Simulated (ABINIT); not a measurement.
A calculation with ABINIT 10.8.3 (patched build) of IrO2 (native input, structure typed inline):

Contents of run.abi:

```
# Pseudopotentials
pp_dirpath "./"
pseudos "Ir.GGA_PBE-JTH.xml, O.GGA_PBE-JTH.xml"

# Structure
acell 3*1.0
rprim
     8.5134051641     0.0000000000     0.0000000000
     0.0000000000     8.5134051641     0.0000000000
     0.0000000000     0.0000000000     5.9688889372
ntypat 2
znucl 77 8
natom 6
typat 1 1 2 2 2 2
xred
     0.5000000000     0.5000000000     0.5000000000
     0.0000000000     0.0000000000     0.0000000000
     0.8077000000     0.1923000000     0.5000000000
     0.6923000000     0.6923000000     0.0000000000
     0.1923000000     0.8077000000     0.5000000000
     0.3077000000     0.3077000000     0.0000000000

# Plane-wave basis
ecut 625.861884 eV
pawecutdg 45.0
pawxcdev 0
pawovlp 30

# k points
kptopt 1
ngkpt 6 6 8
nshiftk 1
shiftk 0.0 0.0 0.0

# Exchange and correlation
ixc 11

# Bands and occupations
nband 33
occopt 3
tsmear 0.05 eV

# SCF cycle
nstep 100
tolvrs 1.0e-9

# Output
iomode 3
prtwf 0
prteig 0
prtebands 0
enunit 2
prtden 1
prtvha 1
prtvclmb 1
prtpot 1
```

Potentials or basis: JTH PAW PBE v2.0.

Launch:

```sh
$ abinit run.abi > log 2>&1
```

Q: Write the same calculation in another form: ASE script, structure typed inline.

A: As run:

File run.py:

```python
import json, os
import numpy as np
from ase.units import GPa
from ase.calculators.abinit import Abinit, AbinitProfile
from ase import Atoms

atoms = Atoms(['Ir', 'Ir', 'O', 'O', 'O', 'O'],
              cell=[[4.5051, 0.0, 0.0], [0.0, 4.5051, 0.0], [0.0, 0.0, 3.1586]],
              scaled_positions=[[0.5, 0.5, 0.5], [0.0, 0.0, 0.0], [0.8077, 0.1923, 0.5], [0.6923, 0.6923, 0.0], [0.1923, 0.8077, 0.5], [0.3077, 0.3077, 0.0]],
              pbc=True)

profile = AbinitProfile(command='abinit', pp_paths=[os.path.abspath('pseudos')])
params = dict(
    pps='pawxml', xc='PBE',
    ecut=625.8619,
    pawecutdg=1224.5124,
    pawxcdev=0,
    pawovlp=30,
    kptopt=1,
    ngkpt=[6, 6, 8],
    nshiftk=1,
    shiftk=[0.0, 0.0, 0.0],
    ixc=11,
    nband=33,
    occopt=3,
    tsmear=0.05,
    nstep=100,
    tolvrs=1e-09,
    prtwf=0,
    prtden=0,
)

atoms.calc = Abinit(profile=profile, directory='run', **params)
energy = atoms.get_potential_energy()
forces = atoms.get_forces()
stress = atoms.get_stress()
print(f'energy {energy:.6f} eV')
print('forces (eV/A)')
print(np.round(forces, 5))
print('stress (GPa, Voigt, tension positive)', np.round(stress / GPa, 4))
json.dump(dict(energy=energy, forces=forces.tolist(), stress=stress.tolist(), cell=atoms.cell.tolist(), frac=atoms.get_scaled_positions(wrap=False).tolist()), open('results.json', 'w'))
```

Potentials or basis: JTH PAW PBE v2.0.

Launch:

```console
$ python run.py
```

Both were run:

|  | native input, structure typed inline | ASE script, structure typed inline |
| --- | --- | --- |
| Pressure | 5.1 GPa | 5.1 GPa |
| Largest force | 0.091 eV/Å | 0.091 eV/Å |
| Band gap on the k mesh | none (metal or under the smearing width) | none (metal or under the smearing width) |

Keys that steer only the numerical path or the files written may differ.

Caveat: the atomic spheres overlap.

Cost: two timed runs behind this (PBE single point; inputs of 6 atoms) took 2.8 min of wall time each, on one thread of Arm Neoverse V1. The hosts were shared with other jobs, which can slow a run.
